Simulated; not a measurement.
All cells below were computed with PBE (plane-wave PAW, no spin polarisation, atoms fixed as given).

Question: Rank them by the largest positive Bader charge, smallest first.
A.
YSi2 (420 eV, 8×8×6 mesh on the cell that ran, as a rule the primitive one, gaussian 0.0199 eV)
```
Si Y
1.0
     3.83217    0.00000    0.00000
    -1.91609    3.31876    0.00000
     0.00000    0.00000    4.12083
Si Y
2 1
Direct
  0.33330 0.66670 0.50000
  0.66660 0.33330 0.50000
  0.00000 0.00000 0.00000
```
B.
Be3Sb (420 eV, 7×7×7 mesh on the cell that ran, as a rule the primitive one, fermi-dirac 0.1 eV)
```cif
data_structure
_symmetry_space_group_name_H-M 'Pm-3n'
_symmetry_Int_Tables_number 223
_cell_length_a 4.6173
_cell_length_b 4.6173
_cell_length_c 4.6173
_cell_angle_alpha 90.000
_cell_angle_beta 90.000
_cell_angle_gamma 90.000
_cell_volume 98.44
loop_
_atom_site_label
_atom_site_type_symbol
_atom_site_symmetry_multiplicity
_atom_site_Wyckoff_symbol
_atom_site_fract_x
_atom_site_fract_y
_atom_site_fract_z
_atom_site_occupancy
Be1 Be 6 c 0.25000 0.00000 0.50000 1
Sb1 Sb 2 a 0.00000 0.00000 0.00000 1
```
C.
YSi2Os2 (420 eV, 9×9×9 mesh on the cell that ran, as a rule the primitive one, fermi-dirac 0.1 eV)
```cif
data_structure
_symmetry_space_group_name_H-M 'I4/mmm'
_symmetry_Int_Tables_number 139
_cell_length_a 4.1664
_cell_length_b 4.1664
_cell_length_c 9.7635
_cell_angle_alpha 90.000
_cell_angle_beta 90.000
_cell_angle_gamma 90.000
_cell_volume 169.49
loop_
_atom_site_label
_atom_site_type_symbol
_atom_site_symmetry_multiplicity
_atom_site_Wyckoff_symbol
_atom_site_fract_x
_atom_site_fract_y
_atom_site_fract_z
_atom_site_occupancy
Y1 Y 2 a 0.00000 0.00000 0.00000 1
Os1 Os 4 d 0.50000 0.00000 0.75000 1
Si1 Si 4 e 0.50000 0.50000 0.87500 1
```

Answer: B (+0.81 e), A (+1.46 e), C (+1.72 e).

Origins: YSi2Os2, a database entry at a rescaled volume; YSi2, a database entry at a rescaled volume; Be3Sb, a known structure type with other elements, at an estimated volume. Caveats for one or more cells: atoms or cell far from equilibrium.

Run times: 3 timed runs behind this (inputs of 3 to 8 atoms) took 21 to 63 s of wall time each, on one thread (processor not recorded). The program was a development build.
